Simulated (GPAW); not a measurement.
# GeS2 (P4_2/nmc) in GPAW: reference runs

Reference runs on GeS2: the cell as given.

Program: GPAW 26.7.0. These are calculated values, not measurements. Logs are shortened: lines on timing, memory, paths and dates and some standing lists are left out, and cuts for length are marked. The log counts tension as positive stress, the text compression.

### 1 The crystal as given

It takes space group P4_2/nmc (No. 137, tetragonal). Conventional cell: a = 3.487 Å, b = 3.487 Å, c = 11.380 Å, α = 90.00°, β = 90.00°, γ = 90.00°. Ge (site symmetry -4m2) is surrounded by 4 S at 2.24 Å. Around S (site symmetry 2mm) lie 2 Ge at 2.24 Å.

Measurements of this composition are mostly on another form, of space group No. 14.

### 2 Single point, PBE

Contents of run.py:

```python
from ase import Atoms
from ase.dft.bandgap import bandgap
from ase.io import write
from ase.units import Bohr, GPa
from gpaw import GPAW, PW
from gpaw.elf import elf_from_dft_calculation

atoms = Atoms(['Ge', 'Ge', 'S', 'S', 'S', 'S'],
              cell=[[3.48734955, 0.0, 0.0],
                    [0.0, 3.48734955, 0.0],
                    [0.0, 0.0, 11.38042621]],
              scaled_positions=[[0.5, 0.5, 0.0],
                                [0.0, 0.0, 0.5],
                                [0.5, 0.0, 0.12345634],
                                [0.5, 0.0, 0.62345634],
                                [0.0, 0.5, 0.37654366],
                                [0.0, 0.5, 0.87654366]],
              pbc=True)

calc = GPAW(mode=PW(600),
            xc='PBE',
            kpts={'size': (8, 8, 3), 'gamma': True},
            occupations={'name': 'fermi-dirac', 'width': 0.05},
            nbands=30,
            convergence={'density': 1e-05, 'energy': 1e-05},
            maxiter=150,
            txt='gpaw.txt')
atoms.calc = calc
energy = atoms.get_potential_energy()
forces = atoms.get_forces()
stress = atoms.get_stress()
calc.write('gs.gpw')
write('result.traj', atoms)
print(f'Energy: {energy:.6f} eV')
print('Forces (eV/A):')
print(forces.round(4))
print('Stress (GPa):', (stress / GPa).round(3))
print('Fermi level:', round(calc.get_fermi_level(), 4), 'eV')
print(f'Gap: {bandgap(calc)[0]:.4f} eV, direct: {bandgap(calc, direct=True)[0]:.4f} eV')

# fields on the real-space grid
write('density.cube', atoms, data=calc.get_pseudo_density() * Bohr**3)
write('potential.cube', atoms, data=calc.get_electrostatic_potential())
write('elf.cube', atoms, data=elf_from_dft_calculation(calc).data)
```

Potentials or basis: GPAW PAW data sets (gpaw-data 1.2.1), pw.

Run with:

```
$ OMP_NUM_THREADS=1 python run.py
```

gpaw.txt:

```text
__  _  _
 | _ |_)|_||  |
 |__||  | ||/\| - 26.7.0

Input parameters:
  mode=PW(ecut=600.0),
  convergence={'density': 1e-05, 'energy': 1e-05},
  kpts=MonkhorstPack(size=(8, 8, 3), gamma=True),
  maxiter=150,
  nbands=30,
  occupations=Occupations(name='fermi-dirac', width=0.05),
  xc=XC(name='PBE')

Diagonalizing LCAO Hamiltonian
Converting LCAO to pw mode
   .--------.
  /|        |
 * |        |
 |S|        |
 | |        |
 | |        |
 | |        |
 | |  S     |
 | |        |
 Ge|        |
 |S|        |
 | |        |
 | |        |
 | |        |
 | .--S-----.
 |/    Ge  /
 *--------*

Atoms  # Å, Bohr magnetons
|   | symbol |        x |        y |        z |    initial magnetic moments |
|---|--------|----------|----------|----------|-----------------------------|
| 0 |     Ge | 1.743675 | 1.743675 | 0.000000 | ( 0.0000,  0.0000,  0.0000) |
| 1 |     Ge | 0.000000 | 0.000000 | 5.690213 | ( 0.0000,  0.0000,  0.0000) |
| 2 |      S | 1.743675 | 0.000000 | 1.404986 | ( 0.0000,  0.0000,  0.0000) |
| 3 |      S | 1.743675 | 0.000000 | 7.095199 | ( 0.0000,  0.0000,  0.0000) |
| 4 |      S | 0.000000 | 1.743675 | 4.285227 | ( 0.0000,  0.0000,  0.0000) |
| 5 |      S | 0.000000 | 1.743675 | 9.975440 | ( 0.0000,  0.0000,  0.0000) |

Unit cell  # Å
| periodic |        x |        y |         z |   lengths |    angles |
|----------|----------|----------|-----------|-----------|-----------|
|      yes | 3.487350 | 0.000000 |  0.000000 |  3.487350 | 90.000000 |
|      yes | 0.000000 | 3.487350 |  0.000000 |  3.487350 | 90.000000 |
|      yes | 0.000000 | 0.000000 | 11.380426 | 11.380426 | 90.000000 |

Number of symmetries: 8
Symmetry operations  # r_c * U_cc + t_c -> r_c
|   | kind |            matrix            |
|---|------|------------------------------|
| 0 |  E   |  1, 0, 0,  0, 1, 0,  0, 0, 1 |
| 1 |  σ   |  1, 0, 0,  0,-1, 0,  0, 0, 1 |
| 2 |  C2  |  0, 1, 0,  1, 0, 0,  0, 0,-1 |
| 3 |  S4  |  0, 1, 0, -1, 0, 0,  0, 0,-1 |
| 4 |  S4  |  0,-1, 0,  1, 0, 0,  0, 0,-1 |
| 5 |  C2  |  0,-1, 0, -1, 0, 0,  0, 0,-1 |
| 6 |  σ   | -1, 0, 0,  0, 1, 0,  0, 0, 1 |
| 7 |  C2  | -1, 0, 0,  0,-1, 0,  0, 0, 1 |

BZ-sampling:
  Number of BZ points: 192
  Number of IBZ points: 30

  Monkhorst-Pack size: [8, 8, 3]
  Monkhorst-Pack shift: [0.0625, 0.0625, 0.0]

K-points  # in reciprocal-cell coordinates
|     |                                coordinates |     weight |
|-----|--------------------------------------------|------------|
|   0 | (  0.00000000,   0.00000000,   0.00000000) | 0.00520833 |
|   1 | (  0.00000000,   0.00000000,   0.33333333) | 0.01041667 |
|   2 | (  0.12500000,   0.00000000,   0.00000000) | 0.02083333 |
|   3 | (  0.12500000,   0.00000000,   0.33333333) | 0.04166667 |
|   4 | (  0.12500000,   0.12500000,   0.00000000) | 0.02083333 |
|   5 | (  0.12500000,   0.12500000,   0.33333333) | 0.04166667 |
|   6 | (  0.25000000,   0.00000000,   0.00000000) | 0.02083333 |
|   7 | (  0.25000000,   0.00000000,   0.33333333) | 0.04166667 |
|   8 | (  0.25000000,   0.12500000,   0.00000000) | 0.04166667 |
|   9 | (  0.25000000,   0.12500000,   0.33333333) | 0.08333333 |
| ... |                                            |            |
|  29 | (  0.50000000,   0.50000000,   0.33333333) | 0.01041667 |

Plane wave coefficients: 4658
Cutoff: 600.0 eV

Spin-components: 1 (collinear spins)
Bands:           30
Projectors:      30
Spin-degeneracy: 2
Datatype:        complex128

Parallelization:
  kpt:    1
  domain: 1
  band:   1

Density:
  Valence electrons: 32.0
  Components: 1
  Grid points: [20 20 70]
  Charge: 0.0  # |e|

Potential:
  Grid points: [20 20 70]

species:
  Ge:
    name:    Germanium
    Z:       32.0
    valence: 4
    core:    28
    charge:  0.0  # [|e|]
    compensation charges:
      type: gauss
      rc: 0.32  # [Å]
      lmax: 2
    cutoffs:
      filter: 1.77  # [Å]
      core: 3.42  # [Å]
    projectors
    | kind |    occ | energy [eV] | rcut [Å] |
    |------|--------|-------------|----------|
    |   4s |  2.000 |     -11.726 |    1.005 |
    |   4p |  2.000 |      -3.896 |    1.005 |
    |    s |        |      15.485 |    1.005 |
    |    p |        |      23.315 |    1.005 |
    |    d |        |       0.000 |    1.005 |

    Using partial waves for Ge as LCAO basis

  S:
    name:    Sulfur
    Z:       16.0
    valence: 6
    core:    10
    charge:  0.0  # [|e|]
    compensation charges:
      type: gauss
      rc: 0.24  # [Å]
      lmax: 2
    cutoffs:
      filter: 1.77  # [Å]
      core: 1.66  # [Å]
    projectors
    | kind |    occ | energy [eV] | rcut [Å] |
    |------|--------|-------------|----------|
    |   3s |  2.000 |     -17.254 |    0.974 |
    |   3p |  4.000 |      -7.008 |    0.979 |
    |    s |        |       9.957 |    0.974 |
    |    p |        |      20.203 |    0.979 |
    |    d |        |       0.000 |    0.900 |

    Using partial waves for S as LCAO basis

Reference energy: -157625.755295  # eV

eigensolver:
  PPCG
  Converge bands: occupied
  niter=2

density mixing:
  MSR1-Mixer
  Pratt-step length: 0.05
  Maximum mixing coefficient: 0.75
  Old densities: 10
  SVD Regularization: 0.005
  Good broyden scale: 1.0
  Trust region scale: 1.0
  Backstep threshold: 4.0
  History deletion threshold: 6.0
  Fourier metric: weight=20.0, sigma=0.015

occupation numbers:
  Fermi-Dirac:
    width: 0.0500  # eV

poisson solver:
  ecut: 4800.0  # eV

xc functional:
  name: PBE with 2 nearest neighbor stencil

convergence criteria:
- Maximum integral of absolute [dens]ity change: 1e-05 electrons / valence electron
- Maximum [total energy] change in last 3 cyles: 1e-05 eV / valence electron
- Maximum integral of absolute [eigenst]ate change: 4e-08 eV^2 / valence electron
maximum number of iterations: 150

SCF iterations
|iter     | |      energy | eigst |  dens |
|---------|-|-------------|-------|-------|
|iter:   1| |  -27.926408 | -0.05 |       |
|iter:   2| |  -27.773975 | -1.79 | -0.93 |
|iter:   3| |  -27.152356 | -1.52 | -0.96 |
|iter:   4| |  -27.067625 | -2.22 | -1.42 |
|iter:   5| |  -27.062973 | -3.54 | -1.85 |
|iter:   6| |  -27.062519 | -4.09 | -2.13 |
|iter:   7| |  -27.062557 | -5.34 | -3.01 |
|iter:   8| |  -27.062560c| -6.82 | -3.66 |
|iter:   9| |  -27.062561c| -7.78c| -4.27 |
|iter:  10| |  -27.062561c| -8.01c| -4.70 |
|iter:  11| |  -27.062561c| -8.53c| -5.26c|

Converged in 11 steps
Energy contributions relative to reference atoms: (reference = -157625.755295)

Energy contributions:
  Kinetic:          48.445487
  Coulomb:         -45.421235
  Zero:              0.432555
  External:          0.000000
  Xc:              -30.519367
  Entropy:          -0.000001
  Spinorbit:         0.000000
  ----------------------------
  Free energy:     -27.062561
  Extrapolated:    -27.062561

dipole moment: (-33.721162, -33.721162, -36.936045)  # |e|*Ang

Fermi level: 4.579
Eigenvalues  # (at kpt = [0.000, 0.000, 0.000])
| band index |      eig [eV] | occ [0-2] |
|------------|---------------|-----------|
|          0 |       -10.915 |     2.000 |
|        ... |               |           |
|          8 |         0.841 |     2.000 |
|          9 |         0.841 |     2.000 |
|         10 |         1.100 |     2.000 |
|         11 |         2.725 |     2.000 |
|         12 |         3.371 |     2.000 |
|         13 |         3.371 |     2.000 |
[... 8 lines left out ...]
|         22 |         9.709 |     0.000 |
|         23 |        10.207 |     0.000 |
|        ... |               |           |
|         29 |        13.226 |     0.000 |

Gap: 1.138 eV
Transition (v -> c):
  (s=0, k=20, n=15, [0.50, 0.00, 0.00]) -> (s=0, k=0, n=16, [0.00, 0.00, 0.00])
Direct/indirect transitions are different
Direct gap: 1.386 eV
Transition at: (s=0, k=0, n=15, [0.00, 0.00, 0.00])

Forces  # eV/Ang
|       x |       y |        z |
|---------|---------|----------|
| 0.00000 | 0.00000 |  0.00000 |  # Ge   0
| 0.00000 | 0.00000 |  0.00000 |  # Ge   1
| 0.00000 | 0.00000 |  0.37969 |  # S    2
| 0.00000 | 0.00000 |  0.38000 |  # S    3
| 0.00000 | 0.00000 | -0.38000 |  # S    4
| 0.00000 | 0.00000 | -0.37969 |  # S    5

Stress tensor  # eV/Ang^3
|         x |         y |         z |
|-----------|-----------|-----------|
| -0.015335 |  0.000000 | -0.000000 |
|  0.000000 | -0.015335 |  0.000000 |
| -0.000000 |  0.000000 | -0.021530 |

# Writing to gs.gpw (mode='')
```

It took 61 s on 1 thread of Arm Neoverse V2, shared host; peak memory 0.27 GiB.

What came out:

* Free energy: -27.0626 eV
* Pressure: 2.8 GPa
* Largest force: 0.380 eV/Å
* Band gap on the k mesh: 1.14 eV, indirect (least direct gap 1.39 eV)

Forces in eV/Å, atoms in the order of the input:
```
Ge   0.000  0.000  0.000
Ge   0.000  0.000  0.000
S    0.000  0.000  0.380
S    0.000  0.000  0.380
S    0.000  0.000 -0.380
S    0.000  0.000 -0.380
```

Stress tensor (GPa, compression positive):
```
2.46 0.00 0.00
0.00 2.46 0.00
0.00 0.00 3.45
```

Levels at points of the mesh, in eV from the valence-band top:
```tsv
k point	band 12	band 13	band 14	band 15	band 16	band 17	band 18	band 19	band 20	band 21
(0.00, 0.00, 0.00)	-1.20	-0.56	-0.56	-0.25	-0.25	1.14	1.88	2.07	2.14	5.63
(0.50, 0.00, 0.00)	-2.63	-1.73	-1.73	0.00	0.00	1.68	1.68	4.44	4.44	4.97
(0.50, 0.50, 0.00)	-3.15	-2.95	-2.95	-1.76	-1.75	2.02	2.02	2.77	2.77	3.91
```

Caveat: an odd mesh through Γ misses points on the zone boundary, where band edges often lie; this functional lacks dispersion, which binds the layers, so the pressure and a relaxed spacing across them are unreliable.
